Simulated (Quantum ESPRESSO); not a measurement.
Runs of Quantum ESPRESSO 7.5 on CaF2 (Fluorite). The structure is cubic, space group Fm-3m (No. 225). The conventional cell has a = 5.462 Å, b = 5.462 Å, c = 5.462 Å, α = 90.00°, β = 90.00°, γ = 90.00°. Ca (site symmetry m-3m) is surrounded by 8 F at 2.37 Å. F (site symmetry -43m) has 4 Ca at 2.37 Å as nearest neighbours. 

```csv
level,rVV10 parameter b,gap on the mesh (eV),pressure (GPa)
revPBE+rVV10,6.3,7.14,0.0
revPBE+D3(BJ),-,7.53,0.0
revPBE+D2,-,7.49,0.0
revPBE,-,(b),0.1
revPBE+D3,-,(a),0.0
```

Alike in all rows: task relaxation of cell and atoms; potentials or basis PseudoDojo 0.4.1 SR PBE standard; no spin polarisation; cell relaxed to 0.3 kbar; k mesh 8 × 8 × 8; cutoff (eV) 1143; smearing fermi-dirac 0.05 eV.

Problem. Fill in the values left out.

Solution. (a) 7.40; (b) 7.28.

Caveats: the potentials were made for another functional, which shifts forces and pressure; rVV10's parameter b was fitted to another functional (some runs).

A k mesh can miss the band edges.

Timing: 5 timed runs behind this (inputs of 3 atoms) took 1.9 to 2.2 min of wall time each (median 2 min), on one thread of AMD EPYC 7B13 (Zen 3). The hosts were shared, so the times are rough.
